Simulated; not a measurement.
# GaAs (P6_3mc): relaxation of cell and atoms with r2SCANh

Aim: the relaxation of cell and atoms of GaAs with r2SCANh.

Everything below comes from runs of the program. Logs are shortened: lines on timing, memory, paths and dates and some standing lists are left out, and cuts for length are marked.

**1. The crystal as given**

The structure is hexagonal, space group P6_3mc (No. 186). The conventional cell has a = 3.994 Å, b = 3.994 Å, c = 6.586 Å, α = 90.00°, β = 90.00°, γ = 120.00°. Around As (site symmetry 3m) lie 4 Ga at 2.45 to 2.46 Å. Around Ga (site symmetry 3m) lie 4 As at 2.45 to 2.46 Å.

Measurements of this composition are mostly on another form, of space group No. 216.

**2. Relaxation of cell and atoms, r2SCANh**

input.yaml

```yaml
crystal:
  lattice:
    - [3.9935904432, 0.0, 0.0]
    - [-1.9967952216, 3.4585507761, 0.0]
    - [0.0, 0.0, 6.58610919]
  atoms:
    - { symbol: As, position: [0.6666666667, 0.3333333333, 0.8740159] }
    - { symbol: As, position: [0.3333333333, 0.6666666667, 0.3740159] }
    - { symbol: Ga, position: [0.6666666667, 0.3333333333, 0.4999841] }
    - { symbol: Ga, position: [0.3333333333, 0.6666666667, 0.9999841] }
hamiltonian:
  xc: r2scanh
  pseudopotentials: { kind: paw }
kpoints:
  mp_grid: { grid: [4, 4, 2] }
scf:
  occupations: { method: fermi_dirac, width: 0.05 }
output:
  forces: true
  stress: true
relax:
  f_tol: 0.01
  max_steps: 40
  cell: { stress_tol: 0.05 }
```

Potentials or basis: built-in PAW.

Command:

```
$ dft run input.yaml --threads 2 --pin off --max-ram 5632MiB --backend cpu --events-out ev --progress --plain --runs-dir out
```

The log of the run:

```text
Warning: RAYON_NUM_THREADS=2 ignored (pool sized by the plan → 2); use --threads N
Engine: dft, aarch64-unknown-linux-gnu
Pseudopotentials: kind: paw
Pseudopotential: As, paw, valence charge 15, recommended cutoff 500 eV (meta_gga), As.paw
Pseudopotential: Ga, paw, valence charge 13, recommended cutoff 500 eV (meta_gga), Ga.paw
Functional definition: r2SCANh
  parameter a = 0.1
  parameter k0 = 0.174
  parameter k1 = 0.065
  parameter a1 = 4.9479
  exchange = (1 - a)*r2scan_x(k0 = k0, k1 = k1, a1 = a1) + a*exact_x
  correlation = r2scan_c
Crystal: 4 atoms, lattice volume = 90.968 Å³
Basis set: ecut = 500 eV, 2311 PW (Γ), exchange–correlation on 120×120×200 points (64 copies of the dense FFT grid, shifted against one another)
Bands: 34, of which v1, the nominal top of the filled ones, is band 28 counted from 1 (27 counted from 0)
Symmetry: 12 space group operations
Space group: P63mc (ITA 186), of the structure as read, at distance tolerance 4.5e-5 Å
k-points: 8 of 32
Non-local potential: As, projectors of the file, l = 0: 2, l = 1: 2, l = 2: 3, l = 3: 1
Non-local potential: Ga, projectors of the file, l = 0: 2, l = 1: 2, l = 2: 3, l = 3: 1
PAW form: soft (Blöchl's): semilocal exchange-correlation on the pseudo side does not see the compensation charge
PAW frozen core: As, regenerated for the run's functional, and the local potential with it (the file was generated under x = pbe(κ = 0.804, μ = 0.2195149727645171), c = pbe(β = 0.06672455060314922))
PAW frozen core: Ga, regenerated for the run's functional, and the local potential with it (the file was generated under x = pbe(κ = 0.804, μ = 0.2195149727645171), c = pbe(β = 0.06672455060314922))
PAW one-centre angular grid: As, 590 points (default); XC on 160 Gauss nodes
PAW one-centre angular grid: Ga, 590 points (default); XC on 160 Gauss nodes
Initial density: superposition of atomic densities (neutral atoms: chi_scale 0, normalization atom), corrected by the library's trained network
Initial wavefunctions: pseudopotential atomic-orbital guess
Functional: x = r2scan, c = r2scan; τ floored in thin density (d = 2e-4 eV/Å³), warm-up for x = 0.9 r2scan + 0.1 exact, c = r2scan; τ floored in thin density (d = 2e-4 eV/Å³)
SCF iter   1: F=—  HF=-17311.293536 eV  |F-HF|=—  |Δ(HF+E_count)|=         —  Δρ=8.49e-3  dr2=2.49e-2  dr2_τ=9.38e-3  ethr=1.77e-3  ⟨swp⟩=6.4  Hψ=1078  notcnv=0
preconditioner: auto → none  [insulator: Δε(μ)=0.904 eV  Ē_g=15.499 eV  σ=0.050 eV  W_gap=1.00  n_scr=22 (ndim 8)  ℏωp=23.4 eV  f_vac=0.084  D(μ)=0.00/eV (n_scr^D=0)]
SCF iter   2: F=—  HF=-17311.315913 eV  |F-HF|=—  |Δ(HF+E_count)|=   2.24e-2  Δρ=2.21e-3  dr2=3.08e-3  dr2_τ=6.74e-5  ethr=4.44e-5  ⟨swp⟩=4.0  Hψ=883  notcnv=0
SCF iter   3: F=—  HF=-17311.316136 eV  |F-HF|=—  |Δ(HF+E_count)|=   2.23e-4  Δρ=1.75e-3  dr2=9.76e-4  dr2_τ=1.09e-5  ethr=5.50e-6  ⟨swp⟩=4.0  Hψ=724  notcnv=0
[... 152 lines left out ...]
hybrid SCF converged: 2 outer / 7 inner (+0 warm-up), last move |dexx| = 1.77e-12 eV, tail = 2.89e-11 eV
Stability not checked: this state was not tested for a lower state beside it, because the functional holds exact exchange (a hybrid, or Hartree-Fock), whose exchange loop this test does not read (fock_operator; see scf.lower_state_search)
Free energy (F): -17309.770410 eV
Frozen-core exchange: fock
Harris-Foulkes:  -17309.770410 eV  (|F-HF|=1.09e-11)
Internal energy: -17309.770410 eV  (E = F + TS)
E sigma→0 (E₀):  -17309.770410 eV
Entropy (-TS):   -0.000000 eV (-0.000 meV/atom)
Fermi energy:    8.528305 eV
--- Per-component energies (eV) ---
  E_band       = -727.503788
  E_kinetic    = 436.444777
  E_local      = -7864.011251  (includes V_loc(G=0)·N_el)
  E_nonlocal   = -484.532387
  E_hartree    = 3969.866951
  E_xc         = -248.447185
  E_vxc        = -259.887719  (∫ρ·V_xc dr)
  E_exx        = -96.759057  (= α·E_x^exact, valence–valence)
  E_paw        = -7631.931121  (= ΣΔE_a)
  E_vpaw       = -314.464926  (= ΣTr[D̂ρ^β])
  E_aug_tail   = -0.000089  (compensation charges beyond the density's cutoff)
  E_vtau       = 12.732061  (kinetic-family band-sum trace: ∫τ·v_τ [+ j·A + Jᵃ·Aᵃ] dr)
  E_ewald      = -5386.176609
  E_core_change = -4.224441  (= ΣΔE_core)
  E_smearing   = -0.000000  (= −TS)
  E_closure    = 0.000000  (closes the sum)
  Σ components = -17309.770410   (vs F -17309.770410, Δ=-3.64e-12)
--- Forces (eV/Å), atoms counted from 1 ---
  atom   1  As    -0.00000000    -0.00000000    -0.00023063
  atom   2  As     0.00000000     0.00000000    -0.00023063
  atom   3  Ga    -0.00000000    -0.00000000     0.00023173
  atom   4  Ga     0.00000000     0.00000000     0.00023173
  max |Σ_I F_I| component: 2.20e-6 eV/Å
--- Stress (GPa, compression-positive) ---
       -0.001089       0.000000       0.000000
        0.000000      -0.001089       0.000000
        0.000000       0.000000      -0.004422
  P = ⅓ Tr σ = -0.0022 GPa (-0.022 kbar)
--- Band table (eV; the first three rows and the last of 8) ---
  k-point 0: bands = ["-29.4310", "-29.4307", "-29.4220", "-29.4220", "-29.4212", "-29.4212", "-29.4087", "-29.4087", "-29.4084", "-29.4084", "-8.7085", "-8.6363", "-8.6281", "-8.6281", "-8.6137", "-8.6137", "-8.5530", "-8.5530", "-8.5416", "-8.5416", "-5.9972", "-4.0843", "0.6050", "6.3792", "6.3792", "7.6268", "7.7581", "7.7581", "9.2807", "9.3205"]
  k-point 1: bands = ["-29.4309", "-29.4309", "-29.4216", "-29.4216", "-29.4216", "-29.4216", "-29.4085", "-29.4085", "-29.4085", "-29.4085", "-8.6737", "-8.6737", "-8.6217", "-8.6217", "-8.6217", "-8.6217", "-8.5467", "-8.5467", "-8.5467", "-8.5467", "-5.2514", "-5.2514", "3.3414", "3.3414", "6.9736", "6.9736", "6.9736", "6.9736", "10.0774", "10.0774"]
  k-point 2: bands = ["-29.4306", "-29.4303", "-29.4222", "-29.4220", "-29.4214", "-29.4209", "-29.4087", "-29.4084", "-29.4081", "-29.4078", "-8.7223", "-8.6681", "-8.6244", "-8.6177", "-8.6005", "-8.5993", "-8.5587", "-8.5504", "-8.5486", "-8.5382", "-5.3317", "-3.6067", "0.7942", "3.5936", "4.1631", "5.4470", "6.6825", "7.0358", "10.2559", "11.1015"]
  k-point 7: bands = ["-29.4301", "-29.4301", "-29.4218", "-29.4218", "-29.4214", "-29.4214", "-29.4083", "-29.4083", "-29.4076", "-29.4076", "-8.7138", "-8.7138", "-8.6048", "-8.6048", "-8.5998", "-8.5998", "-8.5541", "-8.5541", "-8.5443", "-8.5443", "-3.7720", "-3.7720", "0.9588", "0.9588", "4.2106", "4.2106", "5.7102", "5.7102", "10.9195", "10.9195"]
  guard bands above this table: 4 of the run's 34 bands. The solve was not asked for them (output.publish_guard_bands: true or output.eigenvalues: true publishes all)
--- Relaxed structure (4 steps of the walk, 4 accepted, 1 SCFs on fresh bases) ---
  F+E_penalty+E_count = -17309.77041017 eV   max|allowed force component| = 2.312e-4 eV/Å   (the final SCF, on the basis selected at the relaxed cell)
  cell:  # Å, volume = 90.5394 Å³
    - [3.99718802292495, 0.0, 8.550899694655817e-35]
    - [-1.998594011462475, 3.4616663715559013, -4.2754498473279083e-35]
    - [3.7605030602850086e-34, 0.0, 6.543318469391831]
  atoms:
    - { symbol: As, position: [0.6666666666666666, 0.33333333333333326, 0.8743091764578296] }
    - { symbol: As, position: [0.33333333333333326, 0.6666666666666665, 0.3743091764578295] }
    - { symbol: Ga, position: [0.6666666666666666, 0.33333333333333326, 0.4996908235421705] }
    - { symbol: Ga, position: [0.33333333333333326, 0.6666666666666665, 0.9996908235421705] }
```

Run time: 2.3 min. Hardware: 2 threads of Arm Neoverse V1, shared host; peak memory 1.3 GiB.

What came out:

```yaml
Free_energy: -17309.7704 eV
Relaxed_volume: 22.63 Å³/atom
Relaxed_cell: a = 3.997 Å, b = 3.997 Å, c = 6.543 Å, α = 90.00°, β = 90.00°, γ = 120.00°
Space_group_after_relaxing_to_0.05_Å: P6_3mc (No. 186)
Energy_gained_by_relaxing: 0.5 meV/atom
Ionic_steps: 5
Pressure_after_relaxing: 0.0 GPa
Band_gap_on_the_k_mesh: 1.52 eV, direct
```

Step by step:
```
step  energy change (eV)  largest force (eV/Å)  volume (Å³)
   1              0.0000                0.0218        90.97
   2             -0.0013                0.0460        90.56
   3             -0.0022                0.0157        90.57
   4             -0.0022                0.0002        90.54
   5             -0.0021                0.0002        90.54
```

Final structure:
```cif
data_structure
_symmetry_space_group_name_H-M 'P 1'
_symmetry_Int_Tables_number 1
_cell_length_a 3.9972
_cell_length_b 3.9972
_cell_length_c 6.5433
_cell_angle_alpha 90.000
_cell_angle_beta 90.000
_cell_angle_gamma 120.000
_cell_volume 90.54
loop_
_atom_site_label
_atom_site_type_symbol
_atom_site_fract_x
_atom_site_fract_y
_atom_site_fract_z
_atom_site_occupancy
As1 As 0.66667 0.33333 0.87431 1
As2 As 0.33333 0.66667 0.37431 1
Ga1 Ga 0.66667 0.33333 0.49969 1
Ga2 Ga 0.33333 0.66667 0.99969 1
```

Levels at points of the mesh, in eV from the valence-band top:
```
             k point  band 24  band 25  band 26  band 27  band 28  band 29  band 30
  (0.00, 0.00, 0.00)    -1.38    -1.38    -0.13     0.00     0.00     1.52     1.56
 (0.00, 0.00, -0.50)    -4.42    -0.78    -0.78    -0.78    -0.78     2.32     2.32
 (0.00, -0.50, 0.00)    -6.16    -4.40    -2.96    -2.54    -1.31     2.05     3.26
(0.00, -0.50, -0.50)    -7.17    -2.31    -2.31    -2.27    -2.27     2.10     2.10
```

Caveat: the k mesh is coarse (spacing up to 0.48 Å⁻¹), so the values aren't converged, least of all with exact exchange; the plane-wave basis is chosen anew once the cell has moved, so the energies of steps on either side of that aren't comparable; the PAW data sets come from PBE, with cores solved anew for the run's functional, which leaves a small shift of forces and pressure.
